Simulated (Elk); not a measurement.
**SnSb with the speed of light scaled**

```
Sn Sb
1.0
     3.50200    0.00000    0.00000
     0.00000    3.50200    0.00000
     0.00000    0.00000    3.50200
Sn Sb
1 1
Direct
  0.50000 0.50000 0.50000
  0.00000 0.00000 0.00000
```

The cell is entry 1538645 of the Crystallography Open Database, unrelaxed.

All numbers are PBEsol results (scalar-relativistic) from Elk 11.2.3 (with local patches), with a Γ-centred 9×9×9 k mesh, Fermi–Dirac smearing of 0.054 eV, R·Kmax = 7.5, lmax = 8, sphere radii Sn 2.72, Sb 2.72 bohr, no spin polarisation. Methods: all-electron APW+lo with Dirac cores.

Spin–orbit coupling is left out of the bands (the Dirac cores keep it), which matters for the heavy atoms. Elk's basis wasn't converged run by run.

The speed of light is multiplied by the factor in the first column at a fixed cell: 100 is the non-relativistic limit, and factors under 1 make relativity stronger than in nature. Core levels are depths below the Fermi level (valence top where gapped); d and s states are counted within 12 eV under the Fermi level.

| c/c0 | N(EF), interpolated DOS (states/eV/atom) | Sb 4s (eV) | Sb 4p splitting (eV) | filled s in the sphere (e) | sphere electrons − Z, Sb |
| --- | --- | --- | --- | --- | --- |
| 0.85 | 0.47 | 149.0 | 12.41 | 1.27 | -1.496 |
| 1 | 0.46 | 144.2 | 8.61 | 1.29 | -1.524 |
| 1.15 | 0.46 | 141.3 | 6.35 | 1.29 | -1.541 |
| 5 | 0.45 | ? | ? | 1.27 | -1.593 |
| 100 | 0.45 | ? | 0.00 | 1.27 | -1.595 |

(1) Fill in "Sb 4p splitting (eV)" for the row "5".

(2) Fill in "Sb 4s (eV)" for the row "5".

(3) Fill in "Sb 4s (eV)" for the row "100".

(4) How does the Sb 4p splitting scale with c?

Results:

(1) 0.31.

(2) 133.7.

(3) 133.3.

(4) From c/c0 = 0.85 to 5 it falls from 12.41 to 0.31 eV, a power of c^-2.08. First-order theory gives c^−2, which holds well here.

Run times: 5 timed runs behind this (inputs of 2 atoms) took 31 to 34 s of wall time each (median 33 s), on one thread of Arm Neoverse N1. Launch command: `OMP_NUM_THREADS=1 elk`. The hosts were shared, so the times are rough.
